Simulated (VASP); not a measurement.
# Compounds in the CsCl structure: density of states

PBEsol, VASP 6.6.1.

| System | Gap on the mesh (eV) |
|---|---|
| NaH | 0.858 |
| TlCl | 1.997 |
| TiCo | 0.000 |
| InPd | 0.000 |
| CsI | 3.703 |

Limits: for TlCl, CsI: spin-orbit coupling is off, though it shifts bands of the heavy elements by a tenth of an eV or more; for TiCo: the moments start parallel; another order may lie lower.

## Input for NaH

INCAR.step1:
```
GGA = PS ; ISMEAR = 0
SIGMA = 0.03 ; LWAVE = F
LCHARG = T ; NBANDS = 20
PREC = Accurate ; LASPH = T
LREAL = F ; ALGO = Normal
EDIFF = 1E-6 ; NELM = 120
GGA_COMPAT = F ; ENCUT = 520
EFERMI = MIDGAP
```

INCAR.step2, as INCAR.step1 but for:
```
- ISMEAR = 0
- SIGMA = 0.03
- LCHARG = T
+ ISMEAR = -5
+ LCHARG = F
+ NEDOS = 4001
+ LORBIT = 11
+ EMIN = -15.225
+ EMAX = 9.775
+ ICHARG = 11
```

KPOINTS.step1:
```
k-points
0
Gamma
  8 8 8
```

KPOINTS.step2:
```
Automatic mesh
0
Gamma
  27 27 27
  0 0 0
```

POSCAR:
```
NaH
1.0
    2.9551240000      0.0000000000      0.0000000000
    0.0000000000      2.9551240000      0.0000000000
    0.0000000000      0.0000000000      2.9551240000
Na H
1 1
Direct
    0.0000000000      0.0000000000      0.0000000000
    0.5000000000      0.5000000000      0.5000000000
```

Commands (each step's output is kept before the next begins):
```
cat potpaw_PBE.64/Na_pv/POTCAR potpaw_PBE.64/H/POTCAR > POTCAR
cp INCAR.step1 INCAR
cp KPOINTS.step1 KPOINTS
mpirun -np 1 vasp_std > vasp.out
cp INCAR.step2 INCAR
cp KPOINTS.step2 KPOINTS
mpirun -np 1 vasp_std > vasp.out
```

Time and hardware: 5 timed runs behind this (inputs of 2 atoms) took 35 s to 2 min of wall time each (median 84 s), on 1 to 2 MPI ranks of AMD EPYC 9R14 (Zen 4) or Intel Xeon 6975P-C (Granite Rapids). The hosts were shared, so the times are rough.
